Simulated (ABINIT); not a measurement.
# BiBrO (P4/nmm) in ABINIT: relaxation of cell and atoms with LDA

Aim: the relaxation of cell and atoms of BiBrO with LDA.

All numbers are computed with ABINIT 10.8.3 (patched build); they aren't measurements. Logs are shortened: lines on timing, memory, paths and dates and some standing lists are left out, and cuts for length are marked. The log counts tension as positive stress, the text compression.

## 1. The structure

Symmetry: P4/nmm, No. 129, tetragonal system. The conventional cell has a = 3.916 Å, b = 3.916 Å, c = 8.077 Å, α = 90.00°, β = 90.00°, γ = 90.00°. Around Bi (site symmetry 4mm) lie 4 O at 2.32 Å. Br (site symmetry 4mm) has 4 Bi at 3.18 Å and 4 O at 3.42 Å as nearest neighbours. Around O (site symmetry -4m2) lie 4 Bi at 2.32 Å.

## 2. Relaxation of cell and atoms, LDA

The input, run.abi:

```
pp_dirpath "./"
pseudos "Bi.LDA_PW-JTH.xml, Br.LDA_PW-JTH.xml, O.LDA_PW-JTH.xml"

acell 3*1.0
rprim
     7.4001675040     0.0000000000     0.0000000000
     0.0000000000     7.4001675040     0.0000000000
     0.0000000000     0.0000000000    15.2633179086
ntypat 3
znucl 83 35 8
natom 6
typat 1 1 2 2 3 3
xred
     0.5000000000     0.0000000000     0.8460000000
     0.0000000000     0.5000000000     0.1540000000
     0.5000000000     0.0000000000     0.3470000000
     0.0000000000     0.5000000000     0.6530000000
     0.5000000000     0.5000000000     0.0000000000
     0.0000000000     0.0000000000     0.0000000000
chkprim 0
chksymtnons 0
tolsym 1.0e-6

ecut 816.341587 eV
pawecutdg 52.0

kptopt 1
ngkpt 5 5 3
nshiftk 1
shiftk 0.0 0.0 0.0

ixc 7

nband 34
occopt 3
tsmear 0.05 eV

nstep 100
tolvrs 1.0e-9

iomode 3
prtwf 0
prtden 0
prteig 0
prtebands 0
enunit 1
prtvol 2

ionmov 2
ntime 60
tolmxf 5.0e-5
optcell 2
dilatmx 1.08
ecutsm 0.5
```

Potentials or basis: JTH PAW LDA v2.0.

Run with:

```
> mpirun --bind-to none -np 4 abinit run.abi > log 2>&1
```

run.abo:

```text
.Version 10.8.3 of ABINIT
 Symmetries : space group P4/n m m (#129); Bravais tP (primitive tetrag.)
================================================================================
 Values of the parameters that define the memory need of the present run
     intxc =       0    ionmov =       2      iscf =      17    lmnmax =      18
     lnmax =       6     mgfft =      90  mpssoang =       3    mqgrid =    5352
     natom =       6  nloc_mem =       2    nspden =       1   nspinor =       1
    nsppol =       1      nsym =      16    n1xccc =       1    ntypat =       3
    occopt =       3   xclevel =       1
       mpw =        8282          nfft =      144000          nkpt =          12
Pmy_natom=         2
 PAW method is used; the additional fine FFT grid is defined by:
   mgfftf=       108    nfftf =    314928
================================================================================
================================================================================

--------------------------------------------------------------------------------
------------- Echo of variables that govern the present computation ------------
--------------------------------------------------------------------------------
 -outvars: echo values of preprocessed input variables --------
            acell      1.0000000000E+00  1.0000000000E+00  1.0000000000E+00 Bohr
              amu      2.08980370E+02  7.99040000E+01  1.59994000E+01
          chkprim           0
      chksymtnons           0
          dilatmx      1.08000000E+00
             ecut      3.00000000E+01 Hartree
           ecutsm      5.00000000E-01 Hartree
           enunit           1
           ionmov           2
              ixc           7
         kptrlatt        5    0    0      0    5    0      0    0    3
          kptrlen      3.70008375E+01
            natom           6
            nband          34
            ngfft          40      40      90
          ngfftdg          54      54     108
             nkpt          12
            nstep         100
             nsym          16
            ntime          60
           ntypat           3
           occopt           3
          optcell           2
        pawecutdg      5.20000000E+01 Hartree
           prtden           0
        prtebands           0
           prteig           0
           prtvol           2
            prtwf           0
            rprim      7.4001675040E+00  0.0000000000E+00  0.0000000000E+00
                       0.0000000000E+00  7.4001675040E+00  0.0000000000E+00
                       0.0000000000E+00  0.0000000000E+00  1.5263317909E+01
          spgroup         129
           tolsym      1.00000000E-06
           tolvrs      1.00000000E-09
           tsmear      1.83746611E-03 Hartree
            typat      1  1  2  2  3  3
           useylm           1
           xangst      1.9579999987E+00  0.0000000000E+00  6.8331419954E+00
                       0.0000000000E+00  1.9579999987E+00  1.2438579992E+00
                       1.9579999987E+00  0.0000000000E+00  2.8027189981E+00
                       0.0000000000E+00  1.9579999987E+00  5.2742809964E+00
                       1.9579999987E+00  1.9579999987E+00  0.0000000000E+00
                       0.0000000000E+00  0.0000000000E+00  0.0000000000E+00
            xcart      3.7000837520E+00  0.0000000000E+00  1.2912766951E+01
                       0.0000000000E+00  3.7000837520E+00  2.3505509579E+00
                       3.7000837520E+00  0.0000000000E+00  5.2963713143E+00
                       0.0000000000E+00  3.7000837520E+00  9.9669465943E+00
                       3.7000837520E+00  3.7000837520E+00  0.0000000000E+00
                       0.0000000000E+00  0.0000000000E+00  0.0000000000E+00
             xred      5.0000000000E-01  0.0000000000E+00  8.4600000000E-01
                       0.0000000000E+00  5.0000000000E-01  1.5400000000E-01
                       5.0000000000E-01  0.0000000000E+00  3.4700000000E-01
                       0.0000000000E+00  5.0000000000E-01  6.5300000000E-01
                       5.0000000000E-01  5.0000000000E-01  0.0000000000E+00
                       0.0000000000E+00  0.0000000000E+00  0.0000000000E+00
            znucl       83.00000   35.00000    8.00000

================================================================================

 chkinp: Checking input parameters for consistency.

[... 1999 lines left out ...]
    2     -0.00000000000000    -0.00000000000000     0.00071087382849
    3     -0.00000000000000    -0.00000000000000    -0.00066263770050
    4     -0.00000000000000    -0.00000000000000     0.00066263770050
    5     -0.00000000000000    -0.00000000000000    -0.00000000000000
    6     -0.00000000000000    -0.00000000000000    -0.00000000000000
 frms,max,avg= 3.2393935E-04 7.1087383E-04   0.000E+00  0.000E+00  0.000E+00 e/A
 length scales=  7.331413615760  7.331413615760 14.891861778743 bohr
              =  3.879617006532  3.879617006532  7.880433875882 angstroms
 Fermi (or HOMO) energy (eV) =   4.81896   Average Vxc (eV)= -10.33193
 Eigenvalues (   eV  ) for nkpt=  12  k points:
 kpt#   1, nband= 34, wtk=  0.01333, kpt=  0.0000  0.0000  0.0000 (reduced coord)
 -18.37600  -18.15961  -18.15961  -18.14794  -18.14685  -18.10960  -18.08833  -18.07921
 -18.07921  -18.05677  -14.98162  -12.17014  -10.22847   -9.97601   -6.01808   -3.51459
  -1.24735   -1.24735    1.66172    1.75631    1.81940    1.81940    2.47774    2.47774
   2.48469    2.79677    2.79677    2.93394    6.09349    6.98391    8.68657    8.68657
  10.26132   10.40910
 kpt#   2, nband= 34, wtk=  0.05333, kpt=  0.2000  0.0000  0.0000 (reduced coord)
 -18.36324  -18.15720  -18.15589  -18.15575  -18.13000  -18.12014  -18.10910  -18.10144
 -18.06835  -18.06115  -14.68500  -12.37159  -10.08628   -9.84986   -6.21365   -4.08418
  -1.16095   -0.97534    0.64552    1.31937    1.40576    1.51777    1.85505    2.61268
   2.90123    3.03516    3.30353    3.40810    7.23393    7.58712    8.05758    8.46037
   9.27657   10.00440
 kpt#   3, nband= 34, wtk=  0.05333, kpt=  0.4000  0.0000  0.0000 (reduced coord)
 -18.33154  -18.25910  -18.14718  -18.14546  -18.13257  -18.13092  -18.09034  -18.07740
 -18.06618  -18.06560  -13.92127  -13.01348   -9.79119   -9.67209   -6.19322   -5.32580
  -0.90933   -0.34773   -0.24256    0.66662    0.71068    0.82963    2.22629    2.91353
   2.93229    3.05913    3.47166    3.65113    7.79836    8.28814    8.31066    8.85920
[... 40 lines left out ...]
  -1.53422   -0.30781    0.19233    0.46771    1.09946    2.06005    2.27607    2.27632
   2.68738    2.97232    3.24876    3.48747    7.12385    7.83707    8.20528    9.00906
   9.19196    9.32390
 kpt#  11, nband= 34, wtk=  0.21333, kpt=  0.4000  0.2000  0.3333 (reduced coord)
 -18.34389  -18.29139  -18.13708  -18.12643  -18.12014  -18.11531  -18.08742  -18.07555
 -18.07389  -18.07345  -13.72797  -12.96102   -9.74410   -9.57049   -6.35014   -5.62739
  -1.40312   -0.80045    0.21869    0.26564    1.03843    1.79881    1.97149    2.24593
   2.61076    2.72167    3.20212    3.41758    7.07977    7.96567    8.64211    9.02700
   9.49267    9.79597
 kpt#  12, nband= 34, wtk=  0.10667, kpt=  0.4000  0.4000  0.3333 (reduced coord)
 -18.36366  -18.34631  -18.13155  -18.12572  -18.08414  -18.08171  -18.07918  -18.07913
 -18.07848  -18.06952  -13.29239  -12.97405   -9.55728   -9.49112   -6.60781   -6.27799
  -1.43725   -1.03525   -0.13745    0.85538    0.88351    1.48114    1.77804    1.93137
   2.43648    2.59510    2.71914    2.85255    7.16592    7.92216    8.77471    9.29608
   9.63157    9.92531
 Total charge density [el/Bohr^3]
)     Maximum=    1.6172E+00  at reduced coord.    0.5000    0.0000    0.8426
)Next maximum=    1.6172E+00  at reduced coord.    0.0000    0.5000    0.1574
)     Minimum=   -1.4168E-03  at reduced coord.    0.5000    0.0000    0.3519
)Next minimum=   -1.4168E-03  at reduced coord.    0.0000    0.5000    0.6481
   Integrated=    5.6000E+01

--- !EnergyTerms
iteration_state     : {dtset: 1, itime: 14, icycle: 1, }
comment             : Components of total free energy in Hartree
kinetic             :  3.42346847804117E+01
hartree             :  7.26629353051645E+01
xc                  : -2.31796644735634E+01
Ewald energy        : -1.33689687454981E+02
psp_core            :  8.44250290478638E+00
local_psp           : -2.10558508711283E+02
PAW spherical_terms :  4.75485772605187E+01
internal            : -2.04539160388947E+02
'-kT*entropy'       : -7.30018747110782E-12
total_energy        : -2.04539160388954E+02
total_energy_eV     : -5.56579409577249E+03
...

--- !EnergyTermsDC
iteration_state     : {dtset: 1, itime: 14, icycle: 1, }
comment             : '"Double-counting" decomposition of free energy'
band_energy         : -1.62583912179663E+01
Ewald energy        : -1.33689687454981E+02
psp_core            :  8.44250290478638E+00
xc_dc               : -7.35275462653490E+01
PAW spherical_terms :  1.04939634255737E+01
internal            : -2.04539158607937E+02
'-kT*entropy'       : -7.30018747110782E-12
total_energy_dc     : -2.04539158607944E+02
total_energy_dc_eV  : -5.56579404730873E+03
...

--- !EnergyTermsWithPAWCore
iteration_state     : {dtset: 1, itime: 14, icycle: 1, }
comment             : 'Components of total free energy, including PAW core contributions'
Total energy        : -4.83950807826666E+04
Total energy DC     : -4.83950807808855E+04
Total energy (eV)   : -1.31689723558259E+06
Total energy DC (eV): -1.31689723553413E+06
...

 rms coord change=  1.2797E-03   atom, delta coord (reduced):
     1        0.000000000000     -0.000000000000     -0.003560320920
     2       -0.000000000000      0.000000000000      0.003560320920
     3        0.000000000000     -0.000000000000      0.001436367439
     4       -0.000000000000      0.000000000000     -0.001436367439
     5        0.000000000000      0.000000000000      0.000000000000
     6       -0.000000000000     -0.000000000000      0.000000000000

 Cartesian components of stress tensor (hartree/bohr^3)
  sigma(1 1)= -1.13046321E-08  sigma(3 2)=  0.00000000E+00
  sigma(2 2)= -1.13046321E-08  sigma(3 1)=  0.00000000E+00
  sigma(3 3)= -8.17865847E-08  sigma(2 1)=  0.00000000E+00

-Cartesian components of stress tensor (GPa)         [Pressure=  1.0238E-03 GPa]
- sigma(1 1)= -3.32593758E-04  sigma(3 2)=  0.00000000E+00
- sigma(2 2)= -3.32593759E-04  sigma(3 1)=  0.00000000E+00
- sigma(3 3)= -2.40624440E-03  sigma(2 1)=  0.00000000E+00

== END DATASET(S) ==============================================================
================================================================================

 -outvars: echo values of variables after computation  --------
            acell      7.3314136158E+00  7.3314136158E+00  1.4891861779E+01 Bohr
           etotal     -2.0453915861E+02
            fcart     -0.0000000000E+00 -0.0000000000E+00 -1.3824294955E-05
                      -0.0000000000E+00 -0.0000000000E+00  1.3824294955E-05
                      -0.0000000000E+00 -0.0000000000E+00 -1.2886251615E-05
                      -0.0000000000E+00 -0.0000000000E+00  1.2886251615E-05
                      -0.0000000000E+00 -0.0000000000E+00 -3.5315078662E-32
                      -0.0000000000E+00 -0.0000000000E+00 -1.4126031465E-31
           strten     -1.1304632076E-08 -1.1304632086E-08 -8.1786584685E-08
                       0.0000000000E+00  0.0000000000E+00  0.0000000000E+00
           xangst      1.9398085033E+00 -1.0722623496E-16  6.6387901854E+00
                      -6.6627832348E-32  1.9398085033E+00  1.2416436905E+00
                       1.9398085033E+00 -1.0722623496E-16  2.7458297536E+00
                      -2.8573590410E-31  1.9398085033E+00  5.1346041223E+00
                       1.9398085033E+00  1.9398085033E+00  2.9101086841E-20
                      -6.6627832348E-32 -1.0722623496E-16  2.9101086844E-20
             xred      5.0000000000E-01 -2.7638355739E-17  8.4243967908E-01
                      -1.7173816961E-32  5.0000000000E-01  1.5756032092E-01
                       5.0000000000E-01 -2.7638355739E-17  3.4843636744E-01
                      -7.3650544273E-32  5.0000000000E-01  6.5156363256E-01
                       5.0000000000E-01  5.0000000000E-01  3.6928279964E-21
                      -1.7173816961E-32 -2.7638355739E-17  3.6928279968E-21
 Calculation completed.
```

Wall time 14 min (4 MPI ranks of Intel Xeon Platinum 8375C at 2.90GHz (Ice Lake), shared host); peak memory 0.76 GiB.

What came out:

```yaml
Free_energy: -5565.7940 eV
Relaxed_volume: 19.77 Å³/atom
Relaxed_cell: a = 3.880 Å, b = 3.880 Å, c = 7.880 Å, α = 90.00°, β = 90.00°, γ = 90.00°
Space_group_after_relaxing_to_0.05_Å: P4/nmm (No. 129)
Energy_gained_by_relaxing: 6.5 meV/atom
Ionic_steps: 14
Pressure_after_relaxing: 0.0 GPa
Band_gap_on_the_k_mesh: 2.10 eV, indirect (least direct gap 2.45 eV)
Valence_electrons_inside_the_program's_atomic_spheres: Bi 12.04; Br 4.94; O 4.52
```

The path:
| step | energy change (eV) | largest force (eV/Å) | pressure (GPa) | volume (Å³) |
| --- | --- | --- | --- | --- |
| 1 | 0.0000 | 0.1958 | -2.74 | 123.86 |
| 2 | -0.0162 | 0.1617 | -1.96 | 122.83 |
| 3 | -0.0337 | 0.2375 | 0.05 | 120.25 |
| 4 | -0.0347 | 0.1980 | 0.05 | 120.17 |
| 5 | -0.0372 | 0.0073 | -0.02 | 119.85 |
| 6 | -0.0373 | 0.0090 | -0.03 | 119.84 |
| 7 | -0.0381 | 0.0409 | -0.01 | 119.44 |
| 8 | -0.0381 | 0.0369 | -0.03 | 119.46 |
| 9 | -0.0383 | 0.0266 | -0.04 | 119.46 |
| 10 | -0.0385 | 0.0399 | -0.05 | 119.37 |
| 11 | -0.0387 | 0.0430 | -0.04 | 119.10 |
| 12 | -0.0389 | 0.0257 | -0.03 | 118.79 |
| 13 | -0.0390 | 0.0060 | 0.00 | 118.60 |
| 14 | -0.0390 | 0.0007 | 0.00 | 118.61 |

Final structure:
```
CELL_PARAMETERS angstrom
3.87962 0.00000 0.00000
0.00000 3.87962 0.00000
0.00000 0.00000 7.88043
ATOMIC_POSITIONS crystal
Bi 0.50000 0.00000 0.84244
Bi 0.00000 0.50000 0.15756
Br 0.50000 0.00000 0.34844
Br 0.00000 0.50000 0.65156
O 0.50000 0.50000 0.00000
O 0.00000 0.00000 0.00000
```

Caveat: spin-orbit coupling is left out, which as a rule narrows the gap of such compounds by several tenths of an eV; an odd mesh through Γ misses points on the zone boundary, where band edges often lie.

## 3. The reference run

An earlier run on the cell as given: functional PBEsol; potentials or basis PseudoDojo NC SR PBEsol v0.4.1 standard; cutoff 1143 eV; k mesh 7 × 7 × 4; occupations fermi-dirac, width 0.05 eV; no spin polarisation.

* Pressure: 0.4 GPa
* Largest force: 0.248 eV/Å
* Band gap on the k mesh: 2.08 eV, indirect (least direct gap 2.27 eV)
* Valence electrons inside the program's atomic spheres: Bi 10.67; Br 4.21; O 6.14
